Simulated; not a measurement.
Crystal: BaP2Rh2.

```
Ba Rh P
1.0
    -1.97503    1.97503    6.39543
     1.97503   -1.97503    6.39543
     1.97503    1.97503   -6.39543
Ba Rh P
1 2 2
Direct
  0.00000 0.00000 0.00000
  0.25000 0.75000 0.50000
  0.75000 0.25000 0.50000
  0.34907 0.34907 0.00000
  0.65093 0.65093 0.00000
```

The cell is a database's computed one.

| Quantity | Value |
| --- | --- |
| Program | unnamed code |
| Task | relaxation of cell and atoms |
| Functional | revPBE |
| Potentials or basis | built-in PAW |
| Cutoff | 420 eV (not typed: the program's choice for these potentials) |
| k mesh | 9 × 9 × 9 |
| Occupations | fermi-dirac, width 0.05 eV |
| Spin | no spin polarisation |

At the start: volume 19.96 Å³/atom.

Task: How do energy, volume and symmetry change on relaxing?

Result: It ends after 4 steps and the volume is 20.39 Å³/atom (+2.2 %); space group I4/mmm (No. 139, to 0.05 Å).

Step by step:
| step | energy change (eV) | largest force (eV/Å) | volume (Å³) |
| --- | --- | --- | --- |
| 1 | 0.0000 | 0.4587 | 99.79 |
| 2 | -0.0262 | 0.1235 | 102.25 |
| 3 | -0.0275 | 0.0089 | 101.96 |
| 4 | -0.0282 | 0.0092 | 101.96 |

Final structure:
```
Ba Rh P
1.0
    -1.99370    1.99370    6.41281
     1.99370   -1.99370    6.41281
     1.99370    1.99370   -6.41281
Ba Rh P
1 2 2
Direct
  0.00000 0.00000 0.00000
  0.25000 0.75000 0.50000
  0.75000 0.25000 0.50000
  0.35012 0.35012 0.00000
  0.64988 0.64988 0.00000
```

Caveat: the plane-wave basis is chosen anew once the cell has moved, so the energies of steps on either side of that aren't comparable; the PAW data sets come from PBE, with cores solved anew for the run's functional, which leaves a small shift of forces and pressure.

The revPBE cell relaxation behind this (5 atoms in its input) took 7.8 s of wall time on 2 threads of AMD EPYC 9R45 (Zen 5), with a peak memory of 0.59 GiB. Command: `dft run input.yaml --threads 2 --pin off --max-ram 5632MiB --backend cpu --events-out ev --progress --plain --runs-dir out`. The host was shared, so the time is rough. The program was a development build.
